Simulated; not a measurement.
# CdSiP$_{2}$: input, output and frames of a trajectory

These are results of DFT PBE, scalar-relativistic, plane waves, PAW, not measurements. Settings: plane waves to 420 eV, k-mesh 2×2×2 (shifted by 0.5, 0.5, 0.5 steps), Fermi–Dirac smearing 0.02 eV. The mesh is coarse. No spin polarisation.

16 atoms, starting at 1.00 times the perfect crystal's volume (space group I-42d, the cell as given, not relaxed at this level); Langevin thermostat and barostat at 200 K (friction 0.005 fs⁻¹), target pressure 0 GPa; 25 steps of 6 fs. The run is short and not equilibrated. The steps keep the starting cell's plane waves. The time step is on the long side.

Self-consistency was reached.

Command:
```bash
dft run input.yaml --threads 4 --pin off --max-ram 5120MiB --backend cpu --events-out ev --progress --plain --runs-dir out
```

Input:
```yaml
crystal:
  lattice:
    - [2.8436137418, -2.8436137418, 5.2485579018]
    - [2.8436137418, -2.8436137418, -5.2485579018]
    - [5.6872274836, 5.6872274836, 0.0]
  atoms:
    - { symbol: Cd, position: [0.0, 0.5, 0.25] }
    - { symbol: Cd, position: [0.5, 0.0, 0.75] }
    - { symbol: Cd, position: [0.0, 0.0, 0.0] }
    - { symbol: Cd, position: [0.5, 0.5, 0.5] }
    - { symbol: Si, position: [0.5, 0.5, 0.0] }
    - { symbol: Si, position: [0.0, 0.0, 0.5] }
    - { symbol: Si, position: [0.5, 0.0, 0.25] }
    - { symbol: Si, position: [0.0, 0.5, 0.75] }
    - { symbol: P, position: [0.60156415, 0.35156415, 0.22656415] }
    - { symbol: P, position: [0.10156415, 0.85156415, 0.72656415] }
    - { symbol: P, position: [0.60156415, 0.85156415, 0.02343585] }
    - { symbol: P, position: [0.10156415, 0.35156415, 0.52343585] }
    - { symbol: P, position: [0.14843585, 0.89843585, 0.27343585] }
    - { symbol: P, position: [0.64843585, 0.39843585, 0.77343585] }
    - { symbol: P, position: [0.64843585, 0.89843585, 0.47656415] }
    - { symbol: P, position: [0.14843585, 0.39843585, 0.97656415] }
basis:
  ecutwfc: 420
kpoints:
  mp_grid: { grid: [2, 2, 2], shift: [0.5, 0.5, 0.5] }
hamiltonian:
  xc: pbe
scf:
  occupations: { method: fermi_dirac, width: 0.02 }
  lower_state_search: "off"
  convergence: { dr2_threshold: 1.0e-07 }
output:
  forces: true
  stress: true
md:
  timestep: 6.0
  n_steps: 25
  ensemble: npt_langevin
  temperature: 200.0
  initial_velocities: maxwell_boltzmann
  seed: 17511
  friction: 0.005
  pressure: 0.0
```

Output (its end):
```
...
Fermi energy:    7.769208 eV
--- Per-component energies (eV) ---
  E_band       = -2013.505726
  E_kinetic    = 2734.132230
  E_local      = -18099.398672  (includes V_loc(G=0)·N_el)
  E_nonlocal   = 501.217692
  E_hartree    = 8315.575532
  E_xc         = -1417.281208
  E_vxc        = -1556.460464  (∫ρ·V_xc dr)
  E_paw        = -22934.524621  (= ΣΔE_a)
  E_vpaw       = -2224.149402  (= ΣTr[D̂ρ^β])
  E_aug_tail   = 0.000102  (compensation charges beyond the density's cutoff)
  E_ewald      = -10709.498982
  E_smearing   = -0.000000  (= −TS)
  E_closure    = 0.000000  (closes the sum)
  Σ components = -41609.777928   (vs F -41609.777928, Δ=0.00e0)
--- Forces (eV/Å), atoms counted from 1 ---
  atom   1  Cd     0.28018363    -0.45080274     0.06977085
  atom   2  Cd    -0.02902174     0.41524854     0.13095825
  atom   3  Cd    -0.10246596    -0.16207534     0.00283469
  atom   4  Cd    -0.06541593     0.06813664     0.13543454
  atom   5  Si    -0.24129386     0.92795926     0.58565179
  atom   6  Si     0.15267634     0.36234459     0.30825627
  atom   7  Si    -0.40780425     0.63543835    -0.42201271
  atom   8  Si     0.42348386     0.59278743     0.72793987
  atom   9  P     -0.37998523     0.11630092     0.20863031
  atom  10  P      0.02215196    -0.79941778    -0.29788300
  atom  11  P      0.32156866    -0.49772940    -0.70834134
  atom  12  P      0.37666530    -0.16646436    -0.45951934
  atom  13  P     -0.13386267    -0.17297941     0.20501290
  atom  14  P     -0.36644942    -0.22757551    -0.30987160
  atom  15  P      0.12306336     0.10034394     0.07541071
  atom  16  P      0.02650828    -0.74151745    -0.25227431
  max |Σ_I F_I| component: 2.35e-6 eV/Å
--- Stress (GPa, compression-positive) ---
       -1.855650      -1.085539      -0.483058
       -1.085539      -2.248810      -0.023306
       -0.483058      -0.023307      -2.021401
  P = ⅓ Tr σ = -2.0420 GPa (-20.420 kbar)
--- MD trajectory: 25 steps, t = 0.0 → 150.0 fs ---
  final state: T = 158.8 K   F+E_penalty+E_count = -41609.77797930 eV   E_kin = 0.328371 eV
  conserved energy: peak-to-peak 6.967e-3 eV (4.355e-4 eV/atom) over 150.0 fs
  cell: V = 356.8557 Å³ at the end; means of 26 rows, the approach among them: V = 348.4955 Å³, P_inst = -0.1870 GPa
  mean static stress (GPa): xx -0.2403  yy -0.2898  zz -0.3086  yz -0.1967  xz -0.1106  xy -0.6835
  the result is of one more SCF, on plane waves selected at the last cell: its energy does not rank with the rows'
```

Frames along the run (Å, eV/Å; dE is the potential energy from the first frame):

```xyz
16
Lattice="2.844 -2.844 5.249 2.844 -2.844 -5.249 5.687 5.687 0.000" Properties=species:S:1:pos:R:3:forces:R:3 pbc="T T T" time_fs=0.00 dE_eV=0.0000 T_K=188
Cd    2.844    0.000   -2.624    0.000    0.000    0.046
Cd    5.687    2.844    2.624    0.000    0.000    0.046
Cd    0.000    0.000    0.000    0.000    0.000    0.046
Cd    5.687    0.000    0.000    0.000    0.000    0.046
Si    2.844   -2.844    0.000    0.000    0.000    0.086
Si    2.844    2.844    0.000    0.000    0.000    0.086
Si    2.844    0.000    2.624    0.000    0.000    0.086
Si    5.687    2.844   -2.624    0.000    0.000    0.086
P     3.999   -1.422    1.312    0.083   -0.110   -0.066
P     6.842    1.422   -3.936    0.083   -0.110   -0.066
P     4.265   -3.999   -1.312    0.110   -0.083   -0.066
P     4.265    1.688   -1.312    0.110   -0.083   -0.066
P     4.532   -1.422   -3.936   -0.083    0.110   -0.066
P     7.376    1.422    1.312   -0.083    0.110   -0.066
P     7.109   -1.688   -1.312   -0.110    0.083   -0.066
P     7.109    3.999   -1.312   -0.110    0.083   -0.066
16
Lattice="2.844 -2.844 5.249 2.844 -2.844 -5.249 5.688 5.688 0.000" Properties=species:S:1:pos:R:3:forces:R:3 pbc="T T T" time_fs=12.00 dE_eV=0.1056 T_K=178
Cd    2.826    0.013   -2.629    0.200    0.135    0.033
Cd    5.667    2.813    2.624    0.075    0.217    0.112
Cd    0.021   -0.002    0.024   -0.050    0.023    0.017
Cd    5.685   -0.016   -0.026    0.009   -0.077    0.319
Si    2.849   -2.875    0.031    0.357    0.736   -0.593
Si    2.843    2.845   -0.009    0.423   -0.189   -0.074
Si    2.828    0.052    2.617   -0.051   -0.437    0.350
Si    5.699    2.868   -2.643    0.129    0.094    0.231
P     3.972   -1.403    1.364    0.264   -0.261   -0.565
P     6.857    1.416   -3.955   -0.036    0.056    0.095
P     4.299   -4.027   -1.313   -0.250    0.271    0.012
P     4.309    1.668   -1.315   -0.239    0.336   -0.126
P     4.538   -1.398   -3.945   -0.299    0.205   -0.018
P     7.369    1.459    1.292   -0.322   -0.633    0.338
P     7.109   -1.701   -1.307   -0.105    0.230   -0.087
P     7.133    4.059   -1.307   -0.106   -0.707   -0.045
16
Lattice="2.847 -2.847 5.254 2.847 -2.847 -5.254 5.693 5.693 0.000" Properties=species:S:1:pos:R:3:forces:R:3 pbc="T T T" time_fs=24.00 dE_eV=0.2331 T_K=130
Cd    2.815    0.017   -2.634    0.298    0.261    0.061
Cd    5.652    2.782    2.623    0.157    0.415    0.099
Cd    0.043   -0.007    0.047   -0.113    0.078   -0.010
Cd    5.684   -0.032   -0.053    0.037   -0.105    0.559
Si    2.874   -2.872    0.038    0.316    0.720   -0.666
Si    2.863    2.843   -0.020    0.455   -0.281   -0.067
Si    2.802    0.089    2.626    0.166   -0.776    0.451
Si    5.734    2.898   -2.644   -0.066    0.027    0.046
P     3.958   -1.396    1.404    0.342   -0.129   -0.789
P     6.875    1.415   -3.978   -0.074    0.174    0.328
P     4.323   -4.056   -1.313   -0.480    0.501    0.050
P     4.346    1.664   -1.326   -0.407    0.477   -0.181
P     4.534   -1.377   -3.945   -0.263    0.304   -0.103
P     7.369    1.480    1.282   -0.184   -0.891    0.400
P     7.124   -1.709   -1.300   -0.240    0.188   -0.135
P     7.147    4.091   -1.294    0.057   -0.962   -0.045
16
Lattice="2.850 -2.850 5.261 2.850 -2.850 -5.261 5.701 5.701 0.000" Properties=species:S:1:pos:R:3:forces:R:3 pbc="T T T" time_fs=36.00 dE_eV=0.2338 T_K=115
Cd    2.805    0.020   -2.636    0.295    0.330    0.146
Cd    5.651    2.759    2.626    0.192    0.543    0.034
Cd    0.065   -0.009    0.066   -0.185    0.073   -0.081
Cd    5.684   -0.045   -0.080    0.044   -0.035    0.665
Si    2.919   -2.844    0.030   -0.292   -0.045   -0.242
Si    2.900    2.836   -0.032    0.197   -0.172    0.111
Si    2.774    0.098    2.656    0.466   -0.670    0.132
Si    5.773    2.927   -2.637   -0.268   -0.169   -0.214
P     3.958   -1.403    1.405    0.337    0.338   -0.506
P     6.890    1.415   -3.993   -0.009    0.256    0.501
P     4.324   -4.066   -1.311   -0.441    0.372    0.067
P     4.370    1.691   -1.338   -0.359    0.180   -0.215
P     4.519   -1.347   -3.952    0.109    0.084    0.025
P     7.371    1.470    1.292    0.306   -0.484    0.000
P     7.154   -1.714   -1.286   -0.512    0.019   -0.301
P     7.171    4.082   -1.275    0.122   -0.620   -0.122
16
Lattice="2.855 -2.855 5.270 2.855 -2.855 -5.270 5.711 5.711 0.000" Properties=species:S:1:pos:R:3:forces:R:3 pbc="T T T" time_fs=48.00 dE_eV=0.2592 T_K=114
Cd    2.803    0.033   -2.642    0.236    0.282    0.244
Cd    5.654    2.742    2.629    0.228    0.542   -0.018
Cd    0.082    0.000    0.080   -0.229   -0.013   -0.169
Cd    5.695   -0.055   -0.106    0.011    0.062    0.692
Si    2.949   -2.827    0.015   -0.603   -0.561    0.293
Si    2.950    2.820   -0.039   -0.244    0.225    0.357
Si    2.778    0.082    2.690    0.282   -0.309   -0.274
Si    5.795    2.949   -2.646   -0.171   -0.326   -0.126
P     3.967   -1.404    1.395    0.330    0.528   -0.298
P     6.901    1.421   -3.982    0.137    0.174    0.311
P     4.294   -4.059   -1.308   -0.022    0.009   -0.038
P     4.390    1.723   -1.349   -0.187   -0.225   -0.259
P     4.517   -1.312   -3.961    0.501   -0.344    0.264
P     7.392    1.443    1.306    0.401    0.041   -0.329
P     7.176   -1.728   -1.273   -0.452   -0.116   -0.311
P     7.213    4.048   -1.259   -0.219    0.031   -0.338
16
Lattice="2.861 -2.861 5.281 2.861 -2.861 -5.281 5.722 5.722 0.000" Properties=species:S:1:pos:R:3:forces:R:3 pbc="T T T" time_fs=60.00 dE_eV=0.3054 T_K=118
Cd    2.801    0.053   -2.647    0.179    0.167    0.278
Cd    5.656    2.733    2.629    0.335    0.420   -0.007
Cd    0.092    0.012    0.094   -0.267   -0.079   -0.278
Cd    5.718   -0.058   -0.132   -0.085    0.154    0.675
Si    2.946   -2.850    0.018   -0.530   -0.369    0.570
Si    2.996    2.817   -0.030   -0.730    0.516    0.383
Si    2.795    0.060    2.702   -0.009   -0.088   -0.367
Si    5.803    2.942   -2.663    0.119   -0.236    0.195
P     3.980   -1.396    1.378    0.242    0.383   -0.284
P     6.914    1.425   -3.956    0.303    0.050   -0.035
P     4.257   -4.045   -1.311    0.506   -0.430   -0.210
P     4.398    1.742   -1.366   -0.088   -0.487   -0.177
P     4.529   -1.293   -3.962    0.677   -0.531    0.314
P     7.430    1.408    1.306    0.053    0.386   -0.375
P     7.179   -1.743   -1.272   -0.090   -0.277   -0.202
P     7.249    4.021   -1.259   -0.616    0.422   -0.481
16
Lattice="2.867 -2.867 5.292 2.867 -2.867 -5.292 5.735 5.735 0.000" Properties=species:S:1:pos:R:3:forces:R:3 pbc="T T T" time_fs=72.00 dE_eV=0.2853 T_K=113
Cd    2.802    0.076   -2.652    0.145    0.049    0.184
Cd    5.661    2.731    2.622    0.472    0.241    0.096
Cd    0.096    0.028    0.109   -0.295   -0.094   -0.353
Cd    5.743   -0.056   -0.154   -0.109    0.191    0.529
Si    2.913   -2.884    0.041   -0.121    0.148    0.175
Si    3.007    2.841   -0.005   -0.517    0.336    0.090
Si    2.816    0.045    2.702   -0.227   -0.133   -0.370
Si    5.811    2.931   -2.684    0.250   -0.005    0.546
P     4.005   -1.374    1.349    0.011    0.046   -0.299
P     6.939    1.434   -3.918    0.367   -0.155   -0.546
P     4.244   -4.045   -1.323    0.620   -0.516   -0.148
P     4.402    1.742   -1.405   -0.278   -0.311    0.303
P     4.559   -1.292   -3.956    0.569   -0.509    0.315
P     7.469    1.378    1.290   -0.420    0.464   -0.222
P     7.186   -1.773   -1.287    0.158   -0.072   -0.030
P     7.261    4.032   -1.284   -0.624    0.319   -0.271
16
Lattice="2.871 -2.871 5.299 2.871 -2.871 -5.299 5.741 5.741 0.000" Properties=species:S:1:pos:R:3:forces:R:3 pbc="T T T" time_fs=78.00 dE_eV=0.2686 T_K=132
Cd    2.802    0.085   -2.652    0.130   -0.005    0.081
Cd    5.666    2.732    2.620    0.509    0.173    0.149
Cd    0.098    0.037    0.116   -0.273   -0.069   -0.353
Cd    5.755   -0.055   -0.164   -0.097    0.189    0.467
Si    2.895   -2.895    0.051    0.150    0.363   -0.173
Si    3.008    2.856    0.006   -0.388    0.200   -0.022
Si    2.826    0.038    2.700   -0.294   -0.248   -0.366
Si    5.817    2.930   -2.683    0.178    0.077    0.497
P     4.014   -1.365    1.332   -0.043   -0.104   -0.274
P     6.956    1.444   -3.909    0.332   -0.232   -0.684
P     4.256   -4.052   -1.326    0.468   -0.432   -0.057
P     4.401    1.734   -1.422   -0.329   -0.138    0.496
P     4.585   -1.301   -3.946    0.403   -0.384    0.241
P     7.486    1.373    1.276   -0.595    0.319   -0.024
P     7.185   -1.792   -1.298    0.337    0.099    0.099
P     7.257    4.048   -1.301   -0.488    0.192   -0.075
16
Lattice="2.876 -2.876 5.309 2.876 -2.876 -5.309 5.753 5.753 0.000" Properties=species:S:1:pos:R:3:forces:R:3 pbc="T T T" time_fs=90.00 dE_eV=0.2590 T_K=160
Cd    2.804    0.103   -2.648    0.091   -0.118   -0.134
Cd    5.677    2.735    2.615    0.517    0.082    0.219
Cd    0.099    0.052    0.126   -0.194   -0.010   -0.309
Cd    5.778   -0.052   -0.183   -0.006    0.108    0.346
Si    2.868   -2.904    0.053    0.618    0.606   -0.767
Si    2.992    2.891    0.025   -0.074   -0.211   -0.140
Si    2.838    0.010    2.680   -0.129   -0.449   -0.168
Si    5.829    2.936   -2.666   -0.212   -0.041    0.032
P     4.033   -1.352    1.288   -0.110   -0.390   -0.182
P     6.990    1.457   -3.914    0.122   -0.155   -0.599
P     4.298   -4.085   -1.338   -0.009   -0.174    0.136
P     4.393    1.712   -1.429   -0.275    0.323    0.592
P     4.640   -1.337   -3.918   -0.056    0.062   -0.034
P     7.498    1.378    1.239   -0.639   -0.116    0.471
P     7.190   -1.834   -1.320    0.404    0.432    0.192
P     7.233    4.080   -1.336   -0.047    0.051    0.344
16
Lattice="2.882 -2.882 5.319 2.882 -2.882 -5.319 5.764 5.764 0.000" Properties=species:S:1:pos:R:3:forces:R:3 pbc="T T T" time_fs=102.00 dE_eV=0.2840 T_K=158
Cd    2.809    0.119   -2.643    0.025   -0.196   -0.305
Cd    5.693    2.736    2.600    0.487    0.041    0.323
Cd    0.102    0.070    0.131   -0.121   -0.007   -0.242
Cd    5.797   -0.044   -0.193    0.123    0.028    0.212
Si    2.857   -2.876    0.020    0.603   -0.011   -0.701
Si    2.979    2.909    0.049    0.016   -0.401   -0.408
Si    2.838   -0.039    2.639    0.325   -0.401    0.383
Si    5.835    2.940   -2.650   -0.463   -0.311   -0.475
P     4.054   -1.352    1.224   -0.097   -0.487    0.114
P     7.027    1.454   -3.949   -0.146    0.159   -0.193
P     4.339   -4.131   -1.338   -0.386    0.140    0.049
P     4.381    1.696   -1.415   -0.118    0.630    0.504
P     4.682   -1.371   -3.900   -0.467    0.445   -0.227
P     7.487    1.384    1.222   -0.163   -0.027    0.467
P     7.205   -1.851   -1.335    0.192    0.314    0.058
P     7.216    4.108   -1.357    0.190    0.083    0.444
16
Lattice="2.887 -2.887 5.328 2.887 -2.887 -5.328 5.773 5.773 0.000" Properties=species:S:1:pos:R:3:forces:R:3 pbc="T T T" time_fs=114.00 dE_eV=0.3218 T_K=174
Cd    2.822    0.130   -2.647   -0.045   -0.273   -0.375
Cd    5.713    2.733    2.589    0.413    0.134    0.328
Cd    0.108    0.088    0.138   -0.092   -0.003   -0.218
Cd    5.821   -0.032   -0.196    0.085   -0.012    0.120
Si    2.871   -2.840   -0.050    0.142   -0.819   -0.219
Si    2.969    2.909    0.058   -0.009   -0.202   -0.484
Si    2.847   -0.098    2.608    0.542   -0.004    0.645
Si    5.825    2.928   -2.648   -0.459   -0.275   -0.673
P     4.065   -1.376    1.163    0.076   -0.292    0.449
P     7.061    1.455   -3.992   -0.409    0.227    0.191
P     4.353   -4.160   -1.332   -0.428    0.259   -0.205
P     4.351    1.701   -1.386    0.203    0.554    0.254
P     4.706   -1.392   -3.904   -0.563    0.475   -0.113
P     7.461    1.389    1.219    0.504    0.266    0.225
P     7.230   -1.836   -1.350   -0.103   -0.091   -0.082
P     7.203    4.134   -1.359    0.143    0.054    0.159
16
Lattice="2.890 -2.890 5.334 2.890 -2.890 -5.334 5.780 5.780 0.000" Properties=species:S:1:pos:R:3:forces:R:3 pbc="T T T" time_fs=126.00 dE_eV=0.3549 T_K=163
Cd    2.829    0.133   -2.659   -0.033   -0.336   -0.325
Cd    5.734    2.735    2.583    0.253    0.339    0.253
Cd    0.112    0.107    0.138   -0.056   -0.026   -0.147
Cd    5.843   -0.020   -0.184    0.017    0.003    0.098
Si    2.890   -2.851   -0.128   -0.227   -0.721    0.325
Si    2.955    2.899    0.040   -0.041    0.207   -0.115
Si    2.891   -0.167    2.608    0.201    0.745    0.426
Si    5.787    2.917   -2.676   -0.059   -0.166   -0.288
P     4.080   -1.410    1.123    0.136   -0.256    0.517
P     7.072    1.480   -4.026   -0.608   -0.071    0.324
P     4.355   -4.171   -1.322   -0.205    0.088   -0.532
P     4.320    1.710   -1.347    0.562    0.299   -0.199
P     4.710   -1.398   -3.909   -0.303    0.161    0.150
P     7.460    1.402    1.238    0.630    0.373   -0.186
P     7.251   -1.810   -1.366   -0.270   -0.422   -0.110
P     7.190    4.154   -1.355    0.000   -0.217   -0.190
16
Lattice="2.891 -2.891 5.336 2.891 -2.891 -5.336 5.782 5.782 0.000" Properties=species:S:1:pos:R:3:forces:R:3 pbc="T T T" time_fs=138.00 dE_eV=0.4037 T_K=161
Cd    2.827    0.133   -2.669    0.093   -0.370   -0.178
Cd    5.750    2.741    2.586    0.083    0.458    0.172
Cd    0.111    0.124    0.131   -0.033   -0.063   -0.030
Cd    5.864   -0.008   -0.161   -0.038    0.058    0.166
Si    2.899   -2.901   -0.187   -0.481    0.154    0.746
Si    2.934    2.896    0.011   -0.028    0.472    0.363
Si    2.947   -0.198    2.620   -0.219    1.017   -0.002
Si    5.745    2.899   -2.717    0.321    0.080    0.354
P     4.101   -1.451    1.111   -0.021   -0.215    0.360
P     7.050    1.515   -4.028   -0.509   -0.502    0.100
P     4.356   -4.162   -1.332    0.147   -0.281   -0.760
P     4.309    1.722   -1.309    0.712    0.034   -0.626
P     4.715   -1.391   -3.907   -0.146   -0.069    0.223
P     7.495    1.436    1.261    0.237    0.233   -0.538
P     7.244   -1.802   -1.378   -0.133   -0.371   -0.065
P     7.173    4.169   -1.360    0.013   -0.634   -0.284
16
Lattice="2.891 -2.891 5.336 2.891 -2.891 -5.336 5.782 5.782 0.000" Properties=species:S:1:pos:R:3:forces:R:3 pbc="T T T" time_fs=150.00 dE_eV=0.4167 T_K=159
Cd    2.819    0.131   -2.679    0.280   -0.451    0.070
Cd    5.763    2.752    2.587   -0.029    0.415    0.131
Cd    0.109    0.137    0.118   -0.102   -0.162    0.003
Cd    5.884    0.007   -0.134   -0.065    0.068    0.135
Si    2.894   -2.951   -0.200   -0.241    0.928    0.586
Si    2.916    2.899    0.008    0.153    0.362    0.308
Si    2.982   -0.181    2.621   -0.408    0.635   -0.422
Si    5.723    2.875   -2.745    0.423    0.593    0.728
P     4.137   -1.497    1.115   -0.380    0.116    0.209
P     6.997    1.532   -4.013    0.022   -0.799   -0.298
P     4.358   -4.146   -1.367    0.322   -0.498   -0.708
P     4.329    1.743   -1.314    0.377   -0.166   -0.460
P     4.720   -1.387   -3.906   -0.134   -0.173    0.205
P     7.553    1.485    1.256   -0.366   -0.228   -0.310
P     7.231   -1.824   -1.388    0.123    0.100    0.075
P     7.167    4.155   -1.367    0.027   -0.742   -0.252
```

Wall time of the runs with 16 atoms in the input: PBE single point, 3.5 s; PBE dynamics run, 77 s. They ran on 4 threads (processor not recorded). This isn't a like-for-like benchmark. The program was a development build.
